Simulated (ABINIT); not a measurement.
# TlCl (Fm-3m) in ABINIT: reference runs, part 2 of 2

ABINIT 10.8.3 (patched build).

### Step 3. Single point, PBE (atoms moved at random, drawn with an rms of 0.05 Å)

The input, run.abi:

```
# Pseudopotentials
pp_dirpath "./"
pseudos "Tl.GGA_PBE-JTH.xml, Cl.GGA_PBE-JTH.xml"

# Structure
acell 8.6041731616 8.6041731616 8.6041731616
rprim
     0.0000000000     0.7071067812     0.7071067812
     0.7071067812     0.0000000000     0.7071067812
     0.7071067812     0.7071067812     0.0000000000
ntypat 2
znucl 81 17
natom 2
typat 1 2
xred
    -0.0013320000     0.0077330000    -0.0123860000
     0.5064210000     0.5032710000     0.4941530000
chkprim 0
chksymtnons 0
tolsym 1.0e-6

# Plane-wave basis
ecut 25.0
pawecutdg 47.0

# k points
kptopt 1
ngkpt 7 7 7
nshiftk 1
shiftk 0.0 0.0 0.0

# Exchange and correlation
ixc 11

# Bands and occupations
nband 14
occopt 3
tsmear 0.00183747

# SCF cycle
nstep 100
tolvrs 1.0e-9

# Output
iomode 3
prtwf 0
prteig 0
prtebands 0
enunit 2
prtden 1
prtvha 1
prtvclmb 1
prtpot 1
```

Potentials or basis: JTH PAW PBE v2.0.

Command:

```
abinit run.abi > log 2>&1
```

run.abo:

```text
.Version 10.8.3 of ABINIT
 Symmetries : space group P1 (#  1); Bravais aP (primitive triclinic)
================================================================================
 Values of the parameters that define the memory need of the present run
     intxc =       0    ionmov =       0      iscf =      17    lmnmax =      18
     lnmax =       6     mgfft =      40  mpssoang =       3    mqgrid =    3001
     natom =       2  nloc_mem =       2    nspden =       1   nspinor =       1
    nsppol =       1      nsym =       1    n1xccc =       1    ntypat =       2
    occopt =       3   xclevel =       2
       mpw =        2705          nfft =       64000          nkpt =         172
 PAW method is used; the additional fine FFT grid is defined by:
   mgfftf=        54    nfftf =    157464
================================================================================
================================================================================

--------------------------------------------------------------------------------
------------- Echo of variables that govern the present computation ------------
--------------------------------------------------------------------------------
 -outvars: echo values of preprocessed input variables --------
            acell      8.6041731616E+00  8.6041731616E+00  8.6041731616E+00 Bohr
              amu      2.04383300E+02  3.54527000E+01
          chkprim           0
      chksymtnons           0
             ecut      2.50000000E+01 Hartree
           enunit           2
                       outvar_i_n : Printing only first  50 k-points.
              ixc          11
[... 230 lines left out ...]
internal            : -6.64364115183229E+01
'-kT*entropy'       : -1.77036385723920E-14
total_energy_dc     : -6.64364115183229E+01
total_energy_dc_eV  : -1.80782685462203E+03
...

--- !EnergyTermsWithPAWCore
iteration_state     : {dtset: 1, }
comment             : 'Components of total free energy, including PAW core contributions'
Total energy        : -2.07076009129581E+04
Total energy DC     : -2.07076009125626E+04
Total energy (eV)   : -5.63482526670132E+05
Total energy DC (eV): -5.63482526659370E+05
...

 Cartesian components of stress tensor (hartree/bohr^3)
  sigma(1 1)= -2.06858694E-05  sigma(3 2)=  7.51967804E-08
  sigma(2 2)= -2.14399658E-05  sigma(3 1)= -2.72805994E-07
  sigma(3 3)= -2.08218359E-05  sigma(2 1)= -3.82504260E-08

-Cartesian components of stress tensor (GPa)         [Pressure=  6.1733E-01 GPa]
- sigma(1 1)= -6.08599291E-01  sigma(3 2)=  2.21236566E-03
- sigma(2 2)= -6.30785570E-01  sigma(3 1)= -8.02622945E-03
- sigma(3 3)= -6.12599563E-01  sigma(2 1)= -1.12536639E-03

== END DATASET(S) ==============================================================
================================================================================

 -outvars: echo values of variables after computation  --------
            acell      8.6041731616E+00  8.6041731616E+00  8.6041731616E+00 Bohr
           etotal     -6.6436411518E+01
            fcart      1.3386221345E-04  5.2889744706E-04  3.4406232698E-04
                      -1.3386221345E-04 -5.2889744706E-04 -3.4406232698E-04
            rprim      0.0000000000E+00  7.0710678120E-01  7.0710678120E-01
                       7.0710678120E-01  0.0000000000E+00  7.0710678120E-01
                       7.0710678120E-01  7.0710678120E-01  0.0000000000E+00
           strten     -2.0685869441E-05 -2.1439965759E-05 -2.0821835936E-05
                       7.5196780387E-08 -2.7280599411E-07 -3.8250426029E-08
           xangst     -1.4980569697E-02 -4.4165797357E-02  2.0608344429E-02
                       3.2112571995E+00  3.2213987844E+00  3.2507546483E+00
             xred     -1.3320000000E-03  7.7330000000E-03 -1.2386000000E-02
                       5.0642100000E-01  5.0327100000E-01  4.9415300000E-01
 Calculation completed.
```

What came out:

```
Free energy                                           : -1807.8269 eV
Pressure                                              : 0.6 GPa
Largest force                                         : 0.033 eV/Å
Band gap on the k mesh                                : 2.72 eV, direct
Valence electrons inside the program's atomic spheres : Tl 10.67; Cl 4.33
```

Forces in eV/Å, atoms in the order of the input:
```
Tl   0.007  0.027  0.018
Cl  -0.007 -0.027 -0.018
```

Levels at points of the mesh, in eV from the valence-band top:
```tsv
k point	band 7	band 8	band 9	band 10	band 11	band 12	band 13	band 14
(0.00, 0.00, 0.00)	-3.89	-1.71	-1.71	-1.71	7.02	7.02	7.03	9.04
```

Caveat: spin-orbit coupling is left out, which as a rule narrows the gap of such compounds by several tenths of an eV; an odd mesh through Γ misses points on the zone boundary, where band edges often lie.

### Step 4. Equation of state, PBE

The input, run.abi:

```
# Datasets: one volume each
ndtset 7
getwfk -1
scalecart1 3*0.9795861087
scalecart2 3*0.9864848297
scalecart3 3*0.9932883884
scalecart4 3*1.0000000000
scalecart5 3*1.0066227096
scalecart6 3*1.0131594038
scalecart7 3*1.0196128224

# Pseudopotentials
pp_dirpath "./"
pseudos "Tl.GGA_PBE-JTH.xml, Cl.GGA_PBE-JTH.xml"

# Structure
acell 3*1.0 Angstrom
rprim
     0.0000000000     3.2195507644     3.2195507644
     3.2195507644     0.0000000000     3.2195507644
     3.2195507644     3.2195507644     0.0000000000
ntypat 2
znucl 81 17
natom 2
typat 1 2
xred
     0.0000000000     0.0000000000     0.0000000000
     0.5000000000     0.5000000000     0.5000000000

# Plane-wave basis
ecut 25.0
pawecutdg 47.0

# k points
kptopt 1
ngkpt 7 7 7
nshiftk 1
shiftk 0.0 0.0 0.0

# Exchange and correlation
ixc 11

# Bands and occupations
nband 14
occopt 3
tsmear 0.00183747

# SCF cycle
nstep 100
tolvrs 1.0e-9

# Output
iomode 3
prtwf 1
prtden 0
prteig 0
prtebands 0
enunit 1
```

Potentials or basis: JTH PAW PBE v2.0.

Command:

```
abinit run.abi > log 2>&1
```

run.abo:

```text
.Version 10.8.3 of ABINIT
 DATASET    1 : space group Fm -3 m (#225); Bravais cF (face-center cubic)
================================================================================
 Values of the parameters that define the memory need for DATASET  1.
     intxc =       0    ionmov =       0      iscf =      17    lmnmax =      18
     lnmax =       6     mgfft =      40  mpssoang =       3    mqgrid =    3001
     natom =       2  nloc_mem =       2    nspden =       1   nspinor =       1
    nsppol =       1      nsym =      48    n1xccc =       1    ntypat =       2
    occopt =       3   xclevel =       2
       mpw =        2556          nfft =       64000          nkpt =          20
 PAW method is used; the additional fine FFT grid is defined by:
   mgfftf=        54    nfftf =    157464
================================================================================
================================================================================
[... 71 lines left out ...]
 DATASET    7 : space group Fm -3 m (#225); Bravais cF (face-center cubic)
================================================================================
 Values of the parameters that define the memory need for DATASET  7.
     intxc =       0    ionmov =       0      iscf =      17    lmnmax =      18
     lnmax =       6     mgfft =      40  mpssoang =       3    mqgrid =    3001
     natom =       2  nloc_mem =       2    nspden =       1   nspinor =       1
    nsppol =       1      nsym =      48    n1xccc =       1    ntypat =       2
    occopt =       3   xclevel =       2
       mpw =        2863          nfft =       64000          nkpt =          20
 PAW method is used; the additional fine FFT grid is defined by:
[... 1425 lines left out ...]
            acell      1.8897261259E+00  1.8897261259E+00  1.8897261259E+00 Bohr
           etotal1    -6.6434957081E+01
           etotal2    -6.6435629863E+01
           etotal3    -6.6436118132E+01
           etotal4    -6.6436455465E+01
           etotal5    -6.6436651476E+01
           etotal6    -6.6436721650E+01
           etotal7    -6.6436675933E+01
            fcart1    -0.0000000000E+00 -0.0000000000E+00 -0.0000000000E+00
                      -0.0000000000E+00 -0.0000000000E+00 -0.0000000000E+00
            fcart2    -0.0000000000E+00 -0.0000000000E+00 -0.0000000000E+00
                      -0.0000000000E+00 -0.0000000000E+00 -0.0000000000E+00
            fcart3    -0.0000000000E+00 -0.0000000000E+00 -0.0000000000E+00
                      -0.0000000000E+00 -0.0000000000E+00 -0.0000000000E+00
            fcart4    -0.0000000000E+00 -0.0000000000E+00 -0.0000000000E+00
                      -0.0000000000E+00 -0.0000000000E+00 -0.0000000000E+00
            fcart5    -0.0000000000E+00 -0.0000000000E+00 -0.0000000000E+00
                      -0.0000000000E+00 -0.0000000000E+00 -0.0000000000E+00
[... 38 lines left out ...]
                       0.0000000000E+00  0.0000000000E+00  0.0000000000E+00
           xangst1     0.0000000000E+00  0.0000000000E+00  0.0000000000E+00
                       3.1538272051E+00  3.1538272051E+00  3.1538272051E+00
           xangst2     0.0000000000E+00  0.0000000000E+00  0.0000000000E+00
                       3.1760379875E+00  3.1760379875E+00  3.1760379875E+00
           xangst3     0.0000000000E+00  0.0000000000E+00  0.0000000000E+00
                       3.1979423901E+00  3.1979423901E+00  3.1979423901E+00
           xangst4     0.0000000000E+00  0.0000000000E+00  0.0000000000E+00
                       3.2195507644E+00  3.2195507644E+00  3.2195507644E+00
           xangst5     0.0000000000E+00  0.0000000000E+00  0.0000000000E+00
                       3.2408729142E+00  3.2408729142E+00  3.2408729142E+00
           xangst6     0.0000000000E+00  0.0000000000E+00  0.0000000000E+00
                       3.2619181330E+00  3.2619181330E+00  3.2619181330E+00
           xangst7     0.0000000000E+00  0.0000000000E+00  0.0000000000E+00
                       3.2826952417E+00  3.2826952417E+00  3.2826952417E+00
             xred      0.0000000000E+00  0.0000000000E+00  0.0000000000E+00
                       5.0000000000E-01  5.0000000000E-01  5.0000000000E-01
 Calculation completed.
```

Results:

```yaml
Equilibrium_volume: 34.77 Å³/atom
Bulk_modulus: 19.0 GPa
Pressure_derivative_of_the_bulk_modulus: "4.7 (rough: it moves with the points fitted)"
```

Energy against volume, from the lowest point:
```tsv
volume (Å³/atom)	energy (meV/atom)
31.370	24.01
32.037	14.85
32.705	8.21
33.372	3.62
34.040	0.95
34.707	0.00
35.375	0.62
```

Caveat: pressures at fixed basis lie under the slope of the energies. Spin-orbit coupling is left out, which matters for the levels of Tl.

### Step 5. Summary

```csv
task,cell,gap on the mesh (eV),pressure (GPa)
single point,as given,2.72,0.6
single point,"atoms moved at random, drawn with an rms of 0.05 Å",2.72,0.6
equation of state,as given,-,-
```

Alike in all rows: level PBE; potentials or basis JTH PAW PBE v2.0; no spin polarisation; k mesh 7 × 7 × 7; cutoff (eV) 680; smearing fermi-dirac 0.05 eV.

Caveats: spin-orbit coupling is left out, which as a rule narrows the gap of such compounds by several tenths of an eV (some runs); an odd mesh through Γ misses points on the zone boundary, where band edges often lie (some runs); pressures at fixed basis lie under the slope of the energies (some runs).

Absolute energies hang on the potentials; compare differences alone.
